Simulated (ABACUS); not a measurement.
# NiO2 (R-3m) in ABACUS: a series of runs

One crystal, NiO2, is run at these levels: PBE; tasks: single point.

All numbers are computed with ABACUS 3.10.1; they aren't measurements. Logs are shortened: lines on timing, memory, paths and dates and some standing lists are left out, and cuts for length are marked.

## (1) Starting point

It takes space group R-3m (No. 166, trigonal). Conventional cell: a = 2.804 Å, b = 2.804 Å, c = 20.923 Å, α = 90.00°, β = 90.00°, γ = 120.00°. Ni (site symmetry -3m) is surrounded by 6 O at 1.88 Å. O (site symmetry 3m) has 3 Ni at 1.88 Å as nearest neighbours.

The cell comes from a database or a generator and needn't be the stable form of this composition.

## (2) Single point, PBE, collinear spin, ferromagnetic start

INPUT reads:

```
INPUT_PARAMETERS
suffix              NiO2
calculation         scf
basis_type          lcao
pseudo_dir          ./
orbital_dir         ./
symmetry            1
dft_functional      pbe
ecutwfc             100
pseudo_rcut         10
nspin               2
nbands              20
ks_solver           genelpa
smearing_method     fd
smearing_sigma      0.00367493
scf_thr             1e-07
scf_nmax            100
mixing_type         broyden
mixing_beta         0.4
cal_force           1
cal_stress          1
out_mul             1
out_chg             1
out_pot             2
out_elf             1
```

STRU reads:

```
ATOMIC_SPECIES
Ni 58.6934 Ni.upf
O 15.9990 O.upf

NUMERICAL_ORBITAL
Ni_confined-atom_7au_3s2p2d1f.orb
O_confined-atom_6au_2s2p1d.orb

LATTICE_CONSTANT
1.8897261246

LATTICE_VECTORS
1.4021288975 0.8095194964 6.9742947559
-1.4021288975 0.8095194964 6.9742947559
0.0000000000 -1.6190389928 6.9742947559

ATOMIC_POSITIONS
Direct

Ni
0.0
1
0.0000000000 0.0000000000 0.0000000000 1 1 1 mag 1

O
0.0
2
0.3787890000 0.3787890000 0.3787890000 1 1 1 mag 0
0.6212110000 0.6212110000 0.6212110000 1 1 1 mag 0
```

KPT reads:

```
K_POINTS
0
Gamma
11 11 11 0 0 0
```

Potentials or basis: PseudoDojo NC SR 0.4.1 PBE standard, DZP LCAO (the cutoffs set its grid).

Started as:

```console
$ OMP_NUM_THREADS=1 mpirun -np 4 abacus > log
```

running log:

```text
ABACUS v3.10.1

               Atomic-orbital Based Ab-initio Computation at UStc

 ------------------------------------------------------------------------------------

 READING GENERAL INFORMATION
                           global_out_dir = OUT.NiO2/
                           global_in_card = INPUT
                               pseudo_dir = ./
                              orbital_dir = ./
                                    DSIZE = 4
                                    GSIZE = 1
[... 5 lines left out ...]

 READING ATOM TYPE 1
                               atom label = Ni
                      L=0, number of zeta = 3
                      L=1, number of zeta = 2
                      L=2, number of zeta = 2
                      L=3, number of zeta = 1
             number of atom for this type = 1
               magnetization of element 1 = 1

 READING ATOM TYPE 2
                               atom label = O
                      L=0, number of zeta = 2
                      L=1, number of zeta = 2
                      L=2, number of zeta = 1
             number of atom for this type = 2
               magnetization of element 2 = 0

                        TOTAL ATOM NUMBER = 3
DIRECT COORDINATES
    atom                   x                   y                   z     mag                  vx                  vy                  vz
taud_Ni1            0.0000000000        0.0000000000        0.0000000000  1.0000        0.0000000000        0.0000000000        0.0000000000
taud_O1            0.3787890000        0.3787890000        0.3787890000  0.0000        0.0000000000        0.0000000000        0.0000000000
taud_O2            0.6212110000        0.6212110000        0.6212110000  0.0000        0.0000000000        0.0000000000        0.0000000000

                          Volume (Bohr^3) = 320.526
                             Volume (A^3) = 47.497

 Lattice vectors: (Cartesian coordinate: in unit of a_0)
             +1.40213           +0.809519            +6.97429
             -1.40213           +0.809519            +6.97429
                   +0            -1.61904            +6.97429
 Reciprocal vectors: (Cartesian coordinate: in unit of 2 pi/a_0)
            +0.356601           +0.205883          +0.0477946
            -0.356601           +0.205883          +0.0477946
                   +0           -0.411767          +0.0477946
 The esolver type has been set to : ksdft_lcao

                PAO radial cut off (Bohr) = 10

 Read in pseudopotential file is Ni.upf
                     pseudopotential type = NC
          exchange-correlation functional = PBE
                 nonlocal core correction = 1
                        valence electrons = 18
                                     lmax = 2
                           number of zeta = 4
[... 7 lines left out ...]
                PAO radial cut off (Bohr) = 10

 Read in pseudopotential file is O.upf
                     pseudopotential type = NC
          exchange-correlation functional = PBE
                 nonlocal core correction = 1
[... 205 lines left out ...]
                             glayer_minus = [ 4, 4, 4 ]

Find the coordinate range of the input atom(unit:lat0).
                                  min_tau = [ -11.2, -13, -83.7 ]
                                  max_tau = [ 11.2, 13, 96.7 ]
                                BoxNumber = [ 9, 9, 9 ]

 SETUP EXTENDED REAL SPACE GRID FOR GRID INTEGRATION
                          real space grid = [ 90, 90, 90 ]
                 big cell numbers in grid = [ 30, 30, 30 ]
             meshcell numbers in big cell = [ 3, 3, 3 ]
                        extended fft grid = [ 47, 47, 47 ]
                dimension of extened grid = [ 125, 125, 125 ]
                            UnitCellTotal = 125

              Atom number in sub-FFT-grid = 3
    Local orbitals number in sub-FFT-grid = 52
                                ParaV.nnr = 22388
                                 init_chg = atomic

 LCAO ALGORITHM --------------- ION=   1  ELEC=   1--------------------------------
          total magnetism (Bohr mag/cell) = 0.000426263
       absolute magnetism (Bohr mag/cell) = 0.270468
                        nelec for spin up = 15.0002
                      nelec for spin down = 14.9998
[... 256 lines left out ...]
 Density error is 5.58431258903e-08
----------------------------------------------------------
     Energy           Rydberg                 eV
----------------------------------------------------------
 E_KohnSham     -401.5390986239      -5463.2197110686
 E_KS(sigma->0) -401.5390985799      -5463.2197104704
 E_Harris       -401.5391011234      -5463.2197450759
 E_band         -48.1653236232       -655.3228472900
 E_one_elec     -610.6368120276      -8308.1400521308
 E_Hartree      312.5365521059       4252.2779419146
 E_xc           -59.2170475045       -805.6892647983
 E_Ewald        -44.2217911097       -601.6683348578
 E_entropy(-TS) -0.0000000879        -0.0000011964
 E_descf        0.0000000000         0.0000000000
 E_exx          0.0000000000         0.0000000000
 E_Fermi        0.1979331532         2.6930187070
----------------------------------------------------------

 charge density convergence is achieved
 final etot is -5463.2197111 eV
 EFERMI = 2.693018707 eV
The vacuum level is 3.8546098022 eV

 STATE ENERGY(eV) AND OCCUPATIONS    NSPIN == 2
SPIN UP :
 1/146 kpoint (Cartesian) = 0.0000 0.0000 0.0000 (1357 pws)
       1       -102.016    0.000751315
       2       -62.4480    0.000751315
       3       -62.4480    0.000751315
       4       -62.1657    0.000751315
       5       -17.2980    0.000751315
       6       -15.0374    0.000751315
[... 122 lines left out ...]
      19        15.6170        0.00000
      20        18.3649        0.00000

[... levels at 286 further k points ...]

-------------------------------------------------
 Total Magnetism (uB)
-------------------------------------------------
                        Ni1        -0.0000000166
                         O1         0.0000000083
                         O2         0.0000000083
-------------------------------------------------

 correction force for each atom along direction 1 is 3.11325e-14
 correction force for each atom along direction 2 is 1.73560e-13
 correction force for each atom along direction 3 is 6.22737e-15
------------------------------------------------------------------------------------------
 TOTAL-FORCE (eV/Angstrom)
------------------------------------------------------------------------------------------
                       Ni1         0.0000000000         0.0000000000         0.0000000000
                        O1         0.0000000000         0.0000000000         0.1870073341
                        O2         0.0000000000         0.0000000000        -0.1870073341
------------------------------------------------------------------------------------------

----------------------------------------------------------------
 TOTAL-STRESS (KBAR)
----------------------------------------------------------------
        28.0827893872         0.0000000000         0.0000000000
         0.0000000000        28.0827893879         0.0000000000
        -0.0000000000        -0.0000000000        11.7120889329
----------------------------------------------------------------
 TOTAL-PRESSURE: 22.625889 KBAR

 --------------------------------------------
 !FINAL_ETOT_IS -5463.2197110686302040 eV
 --------------------------------------------
```

stdout:

```text
ABACUS
v3.10.1

               Atomic-orbital Based Ab-initio Computation at UStc

[... 45 lines left out ...]
----------------------------------------------------------------
 TOTAL-STRESS (KBAR)
----------------------------------------------------------------
        28.0827893872         0.0000000000         0.0000000000
         0.0000000000        28.0827893879         0.0000000000
        -0.0000000000        -0.0000000000        11.7120889329
----------------------------------------------------------------
 TOTAL-PRESSURE: 22.625889 KBAR
```

Wall time 69 s (4 MPI ranks of INTEL XEON PLATINUM 8581C at 2.30GHz (Emerald Rapids), shared host); peak memory 1 GiB.

What came out:

| Quantity | Value |
| --- | --- |
| Free energy | -5463.2197 eV |
| Pressure | 2.3 GPa |
| Largest force | 0.187 eV/Å |
| Band gap on the k mesh | 1.23 eV, indirect (least direct gap 1.50 eV) |
| Net moment | 0.00 μB per cell |
| Absolute moment | 0.00 μB per cell |
| Mulliken charges | Ni +0.35; O -0.18 e |

Forces in eV/Å, atoms in the order of the input:
```
Ni   0.000  0.000  0.000
O    0.000  0.000  0.187
O    0.000  0.000 -0.187
```

Levels at points of the mesh, in eV from the valence-band top:
Spin up:
```csv
k point,band 12,band 13,band 14,band 15,band 16,band 17,band 18,band 19
"(0.00, 0.00, 0.00)",-1.26,-0.98,-0.98,-0.07,2.32,2.32,9.03,11.17
```
Spin down:
```csv
k point,band 11,band 12,band 13,band 14,band 15,band 16,band 17,band 18,band 19,band 20
"(0.00, 0.00, 0.00)",-1.91,-1.26,-0.98,-0.98,-0.07,2.32,2.32,9.03,11.17,17.26
```

Caveat: the atomic orbitals were generated for these runs and aren't a published set; Mulliken charges move with the basis; an odd mesh through Γ misses points on the zone boundary, where band edges often lie; the basis of atomic orbitals isn't converged, which shifts pressures, moduli and gaps.

## (3) Single point, PBE, collinear spin, ferromagnetic start (atoms moved at random, drawn with an rms of 0.05 Å)

INPUT: that of step 2 with these lines changed.

```diff
@@ -22,4 +22 @@
 out_mul             1
-out_chg             1
-out_pot             2
-out_elf             1
```

STRU: that of step 2 with these lines changed.

```diff
@@ -22,3 +22,3 @@
 1
-0.0000000000 0.0000000000 0.0000000000 1 1 1 mag 1
+-0.0072500000 0.0156030000 -0.0008730000 1 1 1 mag 1
 
@@ -27,3 +27,3 @@
 2
-0.3787890000 0.3787890000 0.3787890000 1 1 1 mag 0
-0.6212110000 0.6212110000 0.6212110000 1 1 1 mag 0
+0.3931080000 0.3745410000 0.3668200000 1 1 1 mag 0
+0.6162770000 0.6126440000 0.6299220000 1 1 1 mag 0
```

KPT is that of step 2.

Potentials or basis: PseudoDojo NC SR 0.4.1 PBE standard, DZP LCAO (the cutoffs set its grid).

Started as:

```console
$ OMP_NUM_THREADS=1 mpirun -np 4 abacus > log
```

It took 1.8 min on 4 MPI ranks of INTEL XEON PLATINUM 8581C at 2.30GHz (Emerald Rapids), shared host; peak memory 1.5 GiB.

Results (log left out):

| Property | Result |
| --- | --- |
| Free energy | -5463.0898 eV |
| Pressure | 2.2 GPa |
| Largest force | 2.726 eV/Å |
| Band gap on the k mesh | 1.09 eV, indirect (least direct gap 1.30 eV) |
| Net moment | 0.00 μB per cell |
| Absolute moment | 0.00 μB per cell |
| Mulliken charges | Ni +0.36; O -0.16, -0.19 e |

Forces on the atoms (eV/Å):
```
Ni   1.284  0.011 -2.404
O   -0.918 -0.367  1.336
O   -0.366  0.356  1.068
```

Stress tensor (GPa, compression positive):
```
 4.13  0.92 -1.46
 0.92  2.33 -2.34
-1.46 -2.34  0.22
```

Caveat: the atomic orbitals were generated for these runs and aren't a published set; Mulliken charges move with the basis; an odd mesh through Γ misses points on the zone boundary, where band edges often lie; the basis of atomic orbitals isn't converged, which shifts pressures, moduli and gaps.

## (4) Single point, PBE, collinear spin, ferromagnetic start

INPUT: that of step 3 with these lines changed.

```diff
@@ -11,3 +11,3 @@
 nspin               2
-nbands              20
+nbands              18
 ks_solver           genelpa
```

STRU reads:

```
ATOMIC_SPECIES
Ni 58.6934 Ni.upf
O 15.9990 O.upf

NUMERICAL_ORBITAL
Ni_confined-atom_7au_2s1p1d.orb
O_confined-atom_6au_1s1p.orb

LATTICE_CONSTANT
1.8897261246

LATTICE_VECTORS
1.4021288975 0.8095194964 6.9742947559
-1.4021288975 0.8095194964 6.9742947559
0.0000000000 -1.6190389928 6.9742947559

ATOMIC_POSITIONS
Direct

Ni
0.0
1
0.0000000000 0.0000000000 0.0000000000 1 1 1 mag 1

O
0.0
2
0.3787890000 0.3787890000 0.3787890000 1 1 1 mag 0
0.6212110000 0.6212110000 0.6212110000 1 1 1 mag 0
```

KPT is that of step 3.

Potentials or basis: PseudoDojo NC SR 0.4.1 PBE standard, SZ LCAO (the cutoffs set its grid).

Started as:

```console
$ OMP_NUM_THREADS=1 mpirun -np 4 abacus > log
```

Wall time 25 s (4 MPI ranks of INTEL XEON PLATINUM 8581C at 2.30GHz (Emerald Rapids), shared host); peak memory 0.84 GiB.

These settings aren't checked as converged: the numbers below hold their error.

What came out:

```yaml
Free_energy: -5459.3270 eV
Pressure: 14.5 GPa
Largest_force: 0.641 eV/Å
Band_gap_on_the_k_mesh: 1.16 eV, indirect (least direct gap 1.48 eV)
Net_moment: 0.00 μB per cell
Absolute_moment: 0.00 μB per cell
Mulliken_charges: Ni +1.18; O -0.59 e
```

Caveat: the atomic orbitals were generated for these runs and aren't a published set; Mulliken charges move with the basis; an odd mesh through Γ misses points on the zone boundary, where band edges often lie; the basis of atomic orbitals isn't converged, which shifts pressures, moduli and gaps.
